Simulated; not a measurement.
Runs of the program on TlI. Symmetry: Pm-3m, No. 221, cubic system. The conventional cell has a = 4.198 Å, b = 4.198 Å, c = 4.198 Å, α = 90.00°, β = 90.00°, γ = 90.00°. Around Tl (site symmetry m-3m) lie 8 I at 3.64 Å. I (site symmetry m-3m) is surrounded by 8 Tl at 3.64 Å.

```csv
task,level,potentials or basis,spin,cell,k mesh,cutoff (eV),smearing,sphere radius (all atoms),other functionals evaluated on the density,basis error allowed,other keys,mesh quality,gap on the mesh (eV),pressure (GPa),moment (μB)
single point,HSE03,all-electron PAW datasets made for the crystal,off,as given,3 × 3 × 3,290,gaussian 0.05 eV,-,-,-,-,coarse,3.75,1.0,-
density of states,PBE-LYP,"all-electron LAPW, relativistic spinors","SOC, no magnetisation",cell squeezed,4 × 4 × 4,243,gaussian 0.05 eV,1.414 Å,-,0.002 eV/atom,hamiltonian.pseudopotentials.lapw.muffin_tin_radii = 1.414,not flagged,(c),6.5,-
phonons,PBEsol,"all-electron LAPW, scalar-relativistic","collinear, random start",as given,6 × 6 × 6,139,gaussian 0.01 eV,-,-,0.001 eV/atom,-,not flagged,1.52,-,0.00
atomic charges,r2SCAN,"all-electron LAPW, scalar-relativistic","collinear, ferromagnetic start",as given,6 × 6 × 6,139,fermi-dirac 0.15 eV,-,-,0.0005 eV/atom,-,not flagged,1.96,0.7,0.00
phonons,PBE-LYP,"all-electron LAPW, scalar-relativistic","collinear, ferromagnetic start",as given,6 × 6 × 6,127,fermi-dirac 0.05 eV,-,-,0.002 eV/atom,-,not flagged,(b),-,0.00
elastic constants,PBEsol+D4,"all-electron LAPW, scalar-relativistic",off,as given,4 × 4 × 4,127,fermi-dirac 0.05 eV,-,-,0.002 eV/atom,-,not flagged,(a),0.4,-
single point,rPW86-PBE+D3(BJ),"all-electron LAPW, scalar-relativistic",off,as given,6 × 6 × 6,358,methfessel-paxton 0.01 eV,1.272 Å,"PBE, PBEsol, RPBE",0.0005 eV/atom,hamiltonian.pseudopotentials.lapw.muffin_tin_radii = 1.272,not flagged,1.57,1.1,-
```

Question: Fill in the values left out.

Answer: (a) 1.59; (b) 1.69; (c) 0.44.

Caveats: some runs use coarse meshes; spin-orbit coupling is left out, which as a rule narrows the gap of such compounds by several tenths of an eV (some runs); the program listed the state as in doubt (some runs); an odd mesh through Γ misses points on the zone boundary, where band edges often lie (some runs); the starting moments weren't kept (some runs).

A k mesh can miss the band edges, and rows without SOC leave out spin-orbit coupling on I, Tl.

The runs don't all hold the same shells in valence.

Runs at the PBE level aren't shown here.

Timing: 7 timed runs behind this needed 25 to 55 s of wall time each (median 36 s), on one thread of Arm Neoverse V1 or Intel Xeon Platinum 8488C (Sapphire Rapids). For example: rPW86-PBE+D3(BJ) single point (2 atoms), 25 s; PBEsol+D4 elastic-constant run (2 atoms), 30 s; HSE03 single point (2 atoms), 33 s; PBE-LYP phonon run, 42 s; PBEsol phonon run, 55 s. Launch command: `dft run input.yaml --threads 1 --pin off --max-ram 2560MiB --backend cpu --events-out ev --progress --plain --runs-dir out`. Each time covers all that its run computed. The hosts were shared, so the times are rough. The program was a development build.
